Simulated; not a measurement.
## BaCu2S2: parities and Z2 indices, calculated with an electronic-structure code

Space group I4/mmm (No. 139), 5 atoms in the cell of the first input below: a = 6.879 Å, b = 6.879 Å, c = 6.879 Å, α = 146.97°, β = 146.97°, γ = 47.40°.

The structure comes from the Materials Project database of computed cells (whether it is a measured phase wasn't checked), with its volume kept and shape and atoms relaxed; such computed volumes mostly lie a few per cent over measured ones, and more in layered crystals (pressure 0.3 GPa with this functional, without spin–orbit coupling). Functional: PBE.

Input:

```yaml
crystal:
  lattice:
    - [-1.9550802946, 1.9550802946, 6.2984471713]
    - [1.9550802946, -1.9550802946, 6.2984471713]
    - [1.9550802946, 1.9550802946, -6.2984471713]
  atoms:
    - { symbol: Ba, position: [0.0, 0.0, 0.0] }
    - { symbol: Cu, position: [0.75, 0.25, 0.5] }
    - { symbol: Cu, position: [0.25, 0.75, 0.5] }
    - { symbol: S, position: [0.6390903888, 0.6390903888, 0.0] }
    - { symbol: S, position: [0.3609096112, 0.3609096112, 0.0] }
basis:
  ecutwfc: 420
  ecutrho_ratio: 4
kpoints:
  mp_grid: { grid: [6, 6, 6] }
hamiltonian:
  xc: pbe
scf:
  occupations: { method: gaussian, width: 0.05 }
output:
  forces: true
  stress: true
  eigenvalues: true
  populations: true
  topological_invariants: true
magnetization:
  noncollinear: true
  spin_orbit: true
```

```bash
dft run input.yaml --threads 8 --pin off --max-ram 15360MiB --backend cpu --events-out ev --progress --plain --runs-dir out
```

Time: 4.5 min on 8 threads of Arm Neoverse V1, with other jobs on the host, peak memory 1.6 GiB.

Without spin–orbit coupling the gap on a 10×10×10 mesh is 0.58 eV. With it, in a separate run (self-consistent on 10×10×10, bands on 12×12×12), a gap of 0.57 eV parts the filled from the empty bands (a gap on a mesh is an upper bound, as the edges may lie between its points, so gaps on unlike meshes don't measure the coupling's effect alone). The indices are those of the lowest 60 bands, and their direct separation from the next band is open.

Odd-parity bands among them at the eight time-reversal-invariant momenta (inversion centre at 0.000 0.000 0.000):

```json
{"k": "0.0 0.0 0.0", "odd bands": "32"}
{"k": "0.0 0.0 0.5", "odd bands": "32"}
{"k": "0.0 0.5 0.0", "odd bands": "32"}
{"k": "0.0 0.5 0.5", "odd bands": "32"}
{"k": "0.5 0.0 0.0", "odd bands": "32"}
{"k": "0.5 0.0 0.5", "odd bands": "32"}
{"k": "0.5 0.5 0.0", "odd bands": "32"}
{"k": "0.5 0.5 0.5", "odd bands": "32"}
```

**Question.** What are the Z2 indices by the rule of Fu and Kane?

**Answer.** Each Kramers pair counts once, so δ = (−1)^(odd bands / 2): +, +, +, +, +, +, +, +. The product of all eight gives ν0, the products over the planes k_i = 1/2 the weak indices: (0;000). The Wilson-loop planes give (0;000).

**Question.** The cell is scaled in volume by 0.96 and 1.05 with the atoms carried along. Do the indices change?

**Answer.** No.

```json
{"volume ratio": "0.96", "pressure with spin–orbit coupling (GPa)": "3.7", "smallest direct separation sampled (eV)": "0.467", "at k": "0.00 0.00 0.00", "separation": "open", "Z2": "(0;000)"}
{"volume ratio": "1.00", "pressure with spin–orbit coupling (GPa)": "0.4", "smallest direct separation sampled (eV)": "0.570", "at k": "0.00 0.00 0.00", "separation": "open", "Z2": "(0;000)"}
{"volume ratio": "1.05", "pressure with spin–orbit coupling (GPa)": "-2.8", "smallest direct separation sampled (eV)": "0.674", "at k": "0.00 0.00 0.00", "separation": "open", "Z2": "(0;000)"}
```

Caveats: Kohn–Sham gaps are too small; Z2 indices don't see topology that rests on crystal symmetry, and an even number of inversions cancels; atoms feel forces of up to 0.16 eV/Å at volume ratio 1.05; atoms feel forces of up to 0.20 eV/Å at volume ratio 0.96.

BaCu2S2 comes out as a trivial insulator in the strong and weak Z2 sense, and the parity counts show why. Inversion exchanges the two Cu sites and likewise the two S sites, so their filled shells supply even and odd combinations in equal number. The excess of odd states comes from Ba, whose filled 5p shell outweighs its 5s shell. Closed-shell Ba²⁺, Cu⁺ and S²⁻ ions thus give exactly the 32 odd bands found at every invariant momentum, with no sign of a net parity exchange between filled and empty states.

The smallest sampled direct separation, at Γ throughout, grows from 0.467 to 0.674 eV as the cell expands. Probably the valence edge is antibonding Cu 3d–S 3p, as is usual in copper(I) sulfides, and falls as longer Cu–S contacts weaken the p–d repulsion, outpacing any drop of the conduction edge. Compression therefore works towards closure, but whether a crossing at Γ would change the indices depends on the parities of the two edge states, which aren't resolved here.
